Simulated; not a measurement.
## What hybrid functionals make of ScF₃

```
CELL_PARAMETERS angstrom
2.84076 1.64011 2.32719
-2.84076 1.64011 2.32719
0.00000 -3.28022 2.32719
ATOMIC_POSITIONS crystal
Sc 0.00000 0.00000 0.00000
F 0.50000 0.99868 0.00132
F 0.00132 0.50000 0.99868
F 0.99868 0.00132 0.50000
```

All runs: unnamed code, plane waves and PAW, scalar-relativistic (no spin–orbit coupling), 4×4×4 k-mesh, Gaussian smearing of 0.05 eV, no spin polarisation. Semilocal reference PBE: gap 6.31 eV, pressure 2.9 GPa. The hybrids carry no U.

Question: What gap and pressure does HSE06-type hybrid with an exact-exchange fraction of 0.3 give at this geometry?

Answer: Gap 9.36 eV, pressure 0.5 GPa.

Question: And the other functionals?

Answer: 
```tsv
functional	gap	pressure (GPa)	cutoff (eV)	core-seconds
HSE06-type hybrid with an exact-exchange fraction of 0.1	7.29 eV	2.1	420	40
PBE0-type hybrid with an exact-exchange fraction of 0.15	8.27 eV	1.6	420	40
B3LYP	8.94 eV	2.4	420	41
PBE0-type hybrid with an exact-exchange fraction of 0.2	8.94 eV	1.3	420	41
HSE06-type hybrid with an exact-exchange fraction of 0.3	9.36 eV	0.5	420	42
HSE06-type hybrid with an exact-exchange fraction of 0.35	9.90 eV	0.2	420	49
HISS	10.12 eV	0.6	420	50
PBE0-type hybrid with an exact-exchange fraction taken as 1/ε∞	12.39 eV	-0.5	420	110
```

In the PBE0 form the gap grows almost linearly with the exact-exchange fraction, by 1.36 eV for each tenth. The dielectric-dependent PBE0 form takes the fraction 0.447 = 1/ε∞, that is ε∞ = 2.2. On shared hosts the hybrid runs at the reference's cutoff took roughly 15 to 39 times the core time of the semilocal one on the same mesh, with some more bands.

Caveats: core times come from shared hosts and scatter; gaps are read on a coarse mesh; stress loosely converged.

Hardware used for the timed runs behind this: 4 threads of Arm Neoverse V1. The machines were shared, and the program was a development build.
